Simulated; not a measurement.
**CaSi2: one input, then a changed one**

The cell is COD entry 1536814, as deposited and not checked against the literature; nothing was relaxed.

First run: DFT, PBE, all-electron PAW with datasets made for the crystal, scalar-relativistic.

Command: `dft run input.yaml --threads 1 --pin off --max-ram 3072MiB --backend cpu --events-out ev --progress --plain --runs-dir out` The run took 12 s on 1 thread of AMD EPYC 9R14 (Zen 4), on a shared host.

```yaml
crystal:
  lattice:
    - [3.8500009506, 0.0, 0.0]
    - [-1.9250004753, 3.3341986279, 0.0]
    - [0.0, 0.0, 5.2]
  atoms:
    - { symbol: Ca, position: [0.0, 0.0, 0.0] }
    - { symbol: Si, position: [0.3333333333, 0.6666666667, 0.4] }
    - { symbol: Si, position: [0.6666666667, 0.3333333333, 0.6] }
kpoints:
  mp_grid: { grid: [11, 11, 7] }
  band_path:
    path:
      - [0.0, 0.0, 0.0]
      - [0.5, 0.0, 0.0]
      - [0.3333333333, 0.3333333333, 0.0]
      - [0.0, 0.0, 0.0]
      - [0.0, 0.0, 0.5]
      - [0.5, 0.0, 0.5]
      - [0.3333333333, 0.3333333333, 0.5]
      - [0.0, 0.0, 0.5]
      - [0.5, 0.0, 0.5]
    npoints: 8
scf:
  occupations: { method: fermi_dirac, width: 0.08 }
hamiltonian:
  xc: pbe
  pseudopotentials: { kind: all_electron, datasets: crystal }
output:
  forces: true
  stress: true
  eigenvalues: true
  efg: { contact_densities: true }
```

Result: converged; pressure -1.22 GPa; largest force 0.853 eV/Å; no gap on the k mesh; 9 SCF iterations.

The input is then changed:

```diff
@@ -24,4 +24,5 @@
 scf:
   occupations: { method: fermi_dirac, width: 0.08 }
+  n_extra_bands: 16
 hamiltonian:
   xc: pbe
@@ -32,3 +33,4 @@
   eigenvalues: true
   efg: { contact_densities: true }
+accuracy: low
```

(1) Predict the outcome of the changed run.

Results:

(1) It was refused before any iteration. The program says:
```
Error: hamiltonian.pseudopotentials.datasets: crystal, beside a feature not held to (accuracy, as the run sets its own cutoffs) — the datasets of this kind: all_electron run are made for its crystal, and no such run has been held to what stands beside, or a reason given rules it out; change each as told or leave it out, or set another kind (and leave the keys of all_electron out)
```
